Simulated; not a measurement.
CdAg: strain and displacement

```
CELL_PARAMETERS angstrom
3.35272 0.00000 0.00000
0.00000 3.35272 0.00000
0.00000 0.00000 3.35272
ATOMIC_POSITIONS crystal
Cd 0.50000 0.50000 0.50000
Ag 0.00000 0.00000 0.00000
```

Atoms are numbered in the order listed.

Structure from Materials Project entry mp-2642 (possibly hypothetical), not relaxed further.

Theory: DFT, r2SCAN, all-electron PAW with datasets made for the crystal, scalar-relativistic.

Settings: a Γ-centred 11×11×11 k mesh, Fermi–Dirac smearing of 0.05 eV, cutoff 260 eV (chosen by the program for this cell), no spin polarisation.

The unchanged cell is at -0.64 GPa.

In a metal, stresses and small energies carry noise from the k mesh.

x, y and z are the Cartesian axes of the cell as listed; fractional coordinates follow a strain, and an engineering shear is twice the off-diagonal strain component.

Q: One change gave: energy change under 1 meV/atom; stress change (xx, yy, zz, yz, xz, xy) 0.00, 0.00, 0.05, 0.00, 0.00, -0.59 GPa, compression positive. Which change was it?
A. atom 2 (Ag) moved by (0.2000, 0.0000, 0.0000) Å
B. xy engineering shear strain of -1.5 %
C. xy engineering shear strain of +1.5 %

A: C. For xy engineering shear strain of -1.5 %: energy change under 1 meV/atom; stress change (xx, yy, zz, yz, xz, xy) 0.00, 0.00, 0.05, 0.00, 0.00, 0.59 GPa, compression positive. For atom 2 (Ag) moved by (0.2000, 0.0000, 0.0000) Å: energy change +32 meV/atom; stress change (xx, yy, zz, yz, xz, xy) 0.60, 1.72, 1.72, 0.00, 0.00, 0.00 GPa, compression positive; change of the force on Ag2 (-0.648, 0.000, 0.000) eV/Å.

Q: What force constant does this one finite step give for Ag2 along its displacement (all its periodic images move with it)?

A: k = −ΔF·u/|u|² = 3.24 eV/Å², so the force pulls the atom back.

Timing: 4 timed runs behind this (inputs of 2 atoms) took 27 to 35 s of wall time each, on one thread of Arm Neoverse V1 (where recorded). Launch command: `dft run input.yaml --threads 1 --pin off --max-ram 2048MiB --backend cpu --events-out ev --progress --plain --runs-dir out`. Some hosts were shared, so the times are rough. The program was a development build.
